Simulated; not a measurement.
Runs of the program on Ag. The structure is cubic, space group Fm-3m (No. 225). The conventional cell has a = 4.085 Å, b = 4.085 Å, c = 4.085 Å, α = 90.00°, β = 90.00°, γ = 90.00°. Ag (site symmetry m-3m) is surrounded by 12 Ag at 2.89 Å.

| task | level | potentials or basis | spin | U | fixed moment (μB) | cell | k mesh | cutoff (eV) | smearing | start of the occupations | double counting | hubbard projectors | sphere radius (all atoms) | basis error allowed | other keys | mesh quality | gap on the mesh (eV) | pressure (GPa) | moment (μB) | V0 of scaled cells (Å³/atom) | B0 (GPa) |
| --- | --- | --- | --- | --- | --- | --- | --- | --- | --- | --- | --- | --- | --- | --- | --- | --- | --- | --- | --- | --- | --- |
| single point | PBE | all-electron LAPW, scalar-relativistic | off | - | - | as given | 6 × 6 × 6 | 223 | fermi-dirac 0.04 eV | - | - | - | - | 0.002 eV/atom | - | coarse | none | (a) | - | - | - |
| elastic constants | r2SCAN+D4+U | all-electron LAPW, non-relativistic | off | Ag d U = 3 eV | - | as given | 14 × 14 × 14 | 239 | fermi-dirac 0.15 eV | auto | fll | atomic | - | 0.002 eV/atom | - | not flagged | none | (b) | - | - | - |
| equation of state | PBE | all-electron LAPW, scalar-relativistic | off | - | - | as given | 11 × 11 × 11 | - | fermi-dirac 0.05 eV | - | - | - | - | 0.0005 eV/atom | - | not flagged | - | - | - | 17.80 | (c) |
| equation of state | BLYP+D3(BJ) | all-electron LAPW, point nuclei | collinear, zero start, total moment locked | - | 0.0 | as given | 11 × 11 × 11 | - | gaussian 0.05 eV | - | - | - | - | 0.001 eV/atom | - | not flagged | - | - | - | 16.87 | 108 |
| single point | r2SCAN-PBE | all-electron LAPW, scalar-relativistic | off | - | - | cell strained at random at fixed volume | 11 × 11 × 11 | 250 | tetrahedron | - | - | - | - | 0.001 eV/atom | - | not flagged | none | -1.2 | - | - | - |
| single point | PBE | all-electron LAPW, scalar-relativistic | off | - | - | cell strained at random at fixed volume | 11 × 11 × 11 | 250 | fermi-dirac 0.05 eV | - | - | - | - | 0.001 eV/atom | - | not flagged | none | 4.8 | - | - | - |
| density of states | PBEsol+D3(BJ)+U | all-electron LAPW, scalar-relativistic | collinear, ferromagnetic start | Ag d U = 5.3 eV | - | as given | 11 × 11 × 11 | 707 | fermi-dirac 0.1 eV | auto | fll | ortho-atomic | 0.867 Å | 0.001 eV/atom | hamiltonian.pseudopotentials.lapw.muffin_tin_radii = 0.867 | not flagged | none | -5.2 | 0.00 | - | - |
| atomic charges | Slater exchange only | all-electron LAPW, scalar-relativistic | collinear, program default start | - | - | cell strained at random at fixed volume | 11 × 11 × 11 | 266 | tetrahedron | - | - | - | - | 0.0005 eV/atom | - | not flagged | none | -1.1 | 0.00 | - | - |
| single point | r2SCAN+D3(BJ) | all-electron LAPW, Dirac moment of small components | collinear, program default start | - | - | as given | 11 × 11 × 11 | 240 | fermi-dirac 0.1 eV | - | - | - | - | 0.001 eV/atom | - | not flagged | none | -1.3 | 0.00 | - | - |
| relaxation of cell and atoms | RPBE-LYP | all-electron LAPW, inner shells corrected to Dirac's equation | collinear, ferromagnetic start | - | - | relaxed from: volume scaled by 0.8 | 11 × 11 × 11 | - | fermi-dirac 0.01 eV | - | - | - | - | 0.0005 eV/atom | - | not flagged | - | 0.0 | 0.00 | - | - |
| single point | r2SCAN+D3(BJ)+U | all-electron LAPW, scalar-relativistic | off | Ag d U = 2 eV | - | cell strained at random at fixed volume | 11 × 11 × 11 | 265 | fermi-dirac 0.05 eV | auto | fll | ortho-atomic | - | 0.0005 eV/atom | - | not flagged | none | -0.2 | - | - | - |
| single point | PBE | all-electron LAPW, scalar-relativistic | off | - | - | as given | 11 × 11 × 11 | 240 | fermi-dirac 0.05 eV | - | - | - | - | 0.001 eV/atom | - | not flagged | none | 4.4 | - | - | - |

Question: Fill in the values left out.

Answer: (a) 5.5; (b) 8.2; (c) 90.

Caveats: some runs use coarse meshes; pairwise dispersion overbinds metals, which lowers pressure and volume (some runs); U is the effective U less J, on atomic orbitals that reach past the spheres (some runs); the U is typed as a test and isn't derived for this compound (some runs); U without spin polarisation on a metal has little footing (some runs); with tetrahedron occupations forces and stress needn't match the slope of the energy (some runs); the starting moments weren't kept (some runs); the dispersion damping was fitted for another functional or another form of the correction (some runs).

A k mesh can miss the band edges, and the runs leave out spin-orbit coupling on Ag.

A gap of «none» marks a metal or a gap under the smearing width.

The runs don't all hold the same shells in valence.

Timing: 12 timed runs behind this took 1.1 to 96 s of wall time each (median 32 s), on one thread of Intel Xeon 6975P-C (Granite Rapids). For example: PBE single point (3 runs), 1.1 to 35 s each; r2SCAN+D3(BJ) single point, 8.2 s; PBE equation of state, 29 s; RPBE-LYP cell relaxation, 36 s; BLYP+D3(BJ) equation of state, 54 s; r2SCAN+D4+U elastic-constant run, 96 s. Launch command of the longest: `dft run input.yaml --threads 1 --pin off --max-ram 2560MiB --backend cpu --events-out ev --progress --plain --runs-dir out`. The times give a sense of scale, and aren't a controlled comparison. The hosts were shared, and the program was a development build.
